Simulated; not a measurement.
input.yaml

```yaml
crystal:
  lattice:
    - [4.1489672, 0.0, 0.0]
    - [0.0, 4.1489672, 0.0]
    - [0.0, 0.0, 7.8538051]
  atoms:
    - { symbol: Bi, position: [0.0, 0.5, 0.1512769663] }
    - { symbol: Bi, position: [0.5, 0.0, 0.8487230337] }
    - { symbol: Br, position: [0.0, 0.5, 0.6438289389] }
    - { symbol: Br, position: [0.5, 0.0, 0.3561710611] }
    - { symbol: O, position: [0.0, 0.0, 0.0] }
    - { symbol: O, position: [0.5, 0.5, 0.0] }
basis:
  ecutwfc: 420
kpoints:
  mp_grid: { grid: [8, 8, 4] }
hamiltonian:
  xc: pbe
scf:
  occupations: { method: gaussian, width: 0.02 }
output:
  forces: true
  stress: true
  eigenvalues: true
```

It can be run as
```bash
dft run input.yaml --threads 1 --pin off --backend cpu --events-out ev --progress --plain --runs-dir out  # memory cap (--max-ram) not shown
```

Computed with DFT PBE, scalar-relativistic, plane waves, PAW.

Abridged output:

```
Pseudopotentials: kind: paw
Pseudopotential: Bi, paw, valence charge 15, recommended cutoff 420 eV (normal)
Pseudopotential: Br, paw, valence charge 7, recommended cutoff 420 eV (normal)
Pseudopotential: O, paw, valence charge 6, recommended cutoff 420 eV (normal)
Functional definition: PBE
Crystal: 6 atoms, lattice volume = 135.195 Å³
Basis set: ecut = 420 eV, 2651 PW (Γ), exchange–correlation on 60×60×108 points (8 copies of the dense FFT grid, shifted against one another)
Bands: 34, of which v1, the nominal top of the filled ones, is band 28 counted from 1 (27 counted from 0)
Symmetry: 16 space group operations
Space group: P4/nmm (ITA 129), of the structure as read, at distance tolerance 5.1e-5 Å
k-points: 45 of 256
Initial density: superposition of atomic densities (neutral atoms: chi_scale 0, normalization atom), corrected by the library's trained network
Initial wavefunctions: pseudopotential atomic-orbital guess
Functional: x = pbe(κ = 0.804, μ = 0.21951497), c = pbe(β = 0.06672455)
SCF iter   1: F=—  HF=-31495.812442 eV  |F-HF|=—  |Δ(HF+E_count)|=         —  Δρ=1.29e-3  dr2=1.26e-3  ethr=1.77e-3  ⟨swp⟩=7.8  Hψ=7391  notcnv=0
SCF iter   2: F=—  HF=-31495.812014 eV  |F-HF|=—  |Δ(HF+E_count)|=   4.28e-4  Δρ=7.28e-4  dr2=5.96e-4  ethr=2.25e-6  ⟨swp⟩=3.1  Hψ=3759  notcnv=0  defer=26
SCF iter   3: F=—  HF=-31495.812446 eV  |F-HF|=—  |Δ(HF+E_count)|=   4.32e-4  Δρ=2.43e-4  dr2=5.15e-5  ethr=1.06e-6  ⟨swp⟩=2.0  Hψ=2708  notcnv=0  defer=11
automatic band count: iteration 3 solves 33 bands in place of 34: the levels show a gap, and the empty bands left out lie too high to hold charge; the band table lists the bands solved (type scf.n_extra_bands for more)
SCF iter   4: F=—  HF=-31495.812275 eV  |F-HF|=—  |Δ(HF+E_count)|=   1.71e-4  Δρ=9.88e-5  dr2=1.07e-5  ethr=9.21e-8  ⟨swp⟩=3.0  Hψ=2895  notcnv=0  defer=11
SCF iter   5: F=—  HF=-31495.812275 eV  |F-HF|=—  |Δ(HF+E_count)|=   1.83e-7  Δρ=1.01e-5  dr2=1.47e-7  ethr=1.90e-8  ⟨swp⟩=2.0  Hψ=2665  notcnv=0  defer=11
SCF iter   6: F=-31495.812275 eV  HF=-31495.812275 eV  |F-HF|=3.04e-9  |Δ(HF+E_count)|=   8.24e-8  Δρ=1.51e-6  dr2=3.10e-9  ethr=1.79e-10  ⟨swp⟩=8.9  Hψ=6743  notcnv=0
SCF 1 converged in 6 iterations: F = -31495.812275 eV  dr2 = 3.10e-9
SCF converged after 6 iterations
Free energy (F): -31495.812275 eV
Harris-Foulkes:  -31495.812275 eV  (|F-HF|=3.04e-9)
Internal energy: -31495.812275 eV  (E = F + TS)
E sigma→0 (E₀):  -31495.812275 eV
Fermi energy:    7.271713 eV
--- Per-component energies (eV) ---
  E_band       = -287.167996
  E_kinetic    = 1210.500289
  E_local      = -5328.502098  (includes V_loc(G=0)·N_el)
  E_nonlocal   = 1364.120517
  E_hartree    = 1908.003057
  E_xc         = -978.335260
  E_vxc        = -682.281326  (∫ρ·V_xc dr)
  E_paw        = -26134.747660  (= ΣΔE_a)
  E_vpaw       = -667.016968  (= ΣTr[D̂ρ^β])
  E_aug_tail   = 0.003813  (compensation charges beyond the density's cutoff)
  E_ewald      = -3536.854933
  E_smearing   =  0.000000  (= −TS)
--- Forces (eV/Å), atoms counted from 1 ---
  atom   1  Bi     0.00000000     0.00000000     0.19068570
  atom   2  Bi     0.00000000     0.00000000    -0.19068570
  atom   3  Br     0.00000000     0.00000000     0.44617143
  atom   4  Br     0.00000000     0.00000000    -0.44617143
  atom   5  O      0.00000000     0.00000000     0.00000000
  atom   6  O      0.00000000     0.00000000     0.00000000
--- Stress (GPa, compression-positive) ---
       -5.432792       0.000000       0.000000
        0.000000      -5.432792       0.000000
        0.000000       0.000000      -0.829431
  P = ⅓ Tr σ = -3.8983 GPa (-38.983 kbar)
--- Band table (eV; the first three rows and the last of 45) ---
  k-point 0: bands = ["-16.0049", "-15.9128", "-15.9083", "-15.9083", "-15.8895", "-15.8560", "-15.8560", "-15.8515", "-15.8474", "-15.8179", "-11.6228", "-9.7569", "-6.7908", "-6.4410", "-3.0322", "-1.2804", "1.9094", "1.9094", "4.4609", "4.4609", "4.6634", "4.9833", "5.2756", "5.5013", "5.5013", "5.6994", "5.9535", "5.9535", "8.2877", "9.4738", "10.9400", "10.9400", "12.4361"]
  k-point 1: bands = ["-16.0049", "-15.9128", "-15.9083", "-15.9083", "-15.8895", "-15.8560", "-15.8560", "-15.8515", "-15.8473", "-15.8179", "-11.6221", "-9.7569", "-6.8452", "-6.3839", "-3.0061", "-1.3261", "1.9158", "1.9158", "4.4486", "4.4486", "4.6630", "4.6928", "5.3690", "5.3690", "5.6405", "5.9121", "6.1208", "6.1208", "8.1512", "9.0106", "10.9041", "10.9041", "12.4144"]
  k-point 2: bands = ["-16.0049", "-15.9128", "-15.9082", "-15.9082", "-15.8895", "-15.8560", "-15.8560", "-15.8515", "-15.8473", "-15.8179", "-11.6213", "-9.7569", "-6.8885", "-6.3379", "-2.9785", "-1.3731", "1.9223", "1.9223", "4.4353", "4.4353", "4.5511", "4.6628", "5.2817", "5.2817", "5.8322", "6.1984", "6.2448", "6.2448", "8.1604", "8.3883", "10.8670", "10.8670", "12.3935"]
  k-point 44: bands = ["-16.0081", "-16.0081", "-15.8865", "-15.8865", "-15.8495", "-15.8495", "-15.8463", "-15.8463", "-15.8234", "-15.8234", "-10.3804", "-10.3804", "-6.3028", "-6.3028", "-3.6370", "-3.6370", "2.4475", "2.4475", "3.5570", "3.5570", "4.8233", "4.8233", "4.8624", "4.8624", "5.2118", "5.2118", "5.5236", "5.5236", "9.9619", "9.9619", "11.1618", "11.1618", "11.8997"]
```

Self-consistency was reached.

Spin–orbit coupling is left out, which can shift energies with elements as heavy as these.

The PBE single point behind this (6 atoms in its input) took 25 s on one thread (processor not recorded). The program was a development build.
